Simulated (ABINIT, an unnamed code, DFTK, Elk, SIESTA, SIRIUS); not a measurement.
# Cost and result for the band gap of GaAs

**What was measured.** The band gap of GaAs (F-43m) is reported as 1.52 eV at 1.2 K (a printed reference work). The runs below try to reproduce it.

The structure is cubic, space group F-43m (No. 216). The conventional cell has a = 5.654 Å, b = 5.654 Å, c = 5.654 Å, α = 90.00°, β = 90.00°, γ = 90.00°. As (site symmetry -43m) is surrounded by 4 Ga at 2.45 Å. Ga (site symmetry -43m) is surrounded by 4 As at 2.45 Å.

| rung | level | program and potentials | cutoff (eV) | k mesh | smearing | task | spin | core time | chip | band gap (eV) | miss (eV) | notes |
| --- | --- | --- | --- | --- | --- | --- | --- | --- | --- | --- | --- | --- |
| GGA | PBEsol | unnamed code, PAW datasets made for the crystal | 220 | 6 × 6 × 6 | fermi-dirac 0.05 | single point | off | 14 s | AMD EPYC Zen 3 | 0.44 | -1.08 | 9 valence electrons an atom on average |
| GGA | PBEsol | unnamed code, all-electron LAPW, inner shells corrected to Dirac's equation | - | 8 × 8 × 8 | fermi-dirac 0.05 | band structure | off | 26 s | Arm Neoverse V1 | 0.45 | -1.07 | - |
| GGA | PBE | ABINIT, PseudoDojo NC SR PBE v0.4.1 standard | 1088 | 6 × 6 × 6 | fermi-dirac 0.05 | single point | off | - | Arm Neoverse V1 | 0.51 | -1.01 | 14 valence electrons an atom on average |
| GGA | PBEsol | SIRIUS, all-electron FP-LAPW, apw+lo standard | - | 8 × 8 × 8 | fermi-dirac 0.05 | single point | off | - | Arm Neoverse V1 | 0.44 | -1.08 | - |
| GGA | PBE | SIESTA, files PseudoDojo sr-pbe-0.4.1-standard, DZP (energy shift 0.003 Ry; two zetas on semicore shells) | - | 8 × 8 × 8 | fermi-dirac 0.05 | band structure | off | - | Intel Xeon 6975P-C Granite Rapids | 0.66 | -0.86 | atomic basis; 14 valence electrons an atom on average |
| GGA | PBEsol | unnamed code, all-electron LAPW, relativistic spinors | - | 6 × 6 × 6 | fermi-dirac 0.05 | band structure | SOC, no magnetisation | 1.9 min | Arm Neoverse V1 | 0.33 | -1.19 | - |
| GGA | PBE | SIESTA, files PseudoDojo fr-pbe-0.4-standard, TZP (energy shift 0.003 Ry; two zetas on semicore shells) | - | 6 × 6 × 6 | fermi-dirac 0.05 | band structure | non-collinear, zero start, SOC | - | Intel Xeon 6975P-C Granite Rapids | 0.47 | -1.05 | atomic basis; 14 valence electrons an atom on average |
| GGA | PBEsol | DFTK, PseudoDojo SR PBEsol 0.4.1 standard (PBEsol) | 1143 | 8 × 8 × 8 | fermi-dirac 0.05 | single point | off | - | AMD EPYC 7R43 Zen 3 | 0.44 | -1.08 | 14 valence electrons an atom on average |
| GGA | PBEsol | Elk, all-electron APW+lo, large basis | - | 8 × 8 × 8 | fermi-dirac 0.05 | single point | off | - | Arm Neoverse V1 | 0.44 | -1.08 | - |
| GGA | PBEsol | DFTK, SG15 1.2 (PBE) | 1225 | 8 × 8 × 8 | fermi-dirac 0.05 | band structure | off | - | Intel Xeon Skylake/Cascade Lake | 0.40 | -1.12 | potentials made for PBE; 9 valence electrons an atom on average |

Times are single runs on shared hosts and different chips, so they are rough; meshes, cutoffs and the tasks' sizes weigh on the time. Gaps are the least found on the k mesh or the band path, and a mesh can miss the band edges. Smearing widths are in eV. The cell comes from a database and isn't always the measured one. Meshes differ between rows, which moves values too. All levels ran on this one cell, unrelaxed unless noted. Meshes are those of the run's cell of 2 atoms unless a note names another. Misses use the values as printed. Runs on faulty files, with rough fits or with known faults for this quantity aren't shown.

By rung: GGA 0.40 to 0.51; GGA with SOC 0.33; GGA in atomic bases 0.66; GGA with SOC in atomic bases 0.47 (eV). Measured: 1.52 eV at 1.2 K (a printed reference work). Closest, coarse meshes and atomic bases left aside, is PBE with ABINIT, PseudoDojo NC SR PBE v0.4.1 standard (-1.01 eV). LDA and GGA gaps fall short mostly because these functionals lack the derivative discontinuity; the runs are for a static lattice, while measurements hold temperature and zero-point motion; rows without SOC leave out spin-orbit coupling, which moves the band edges where heavy atoms are present.
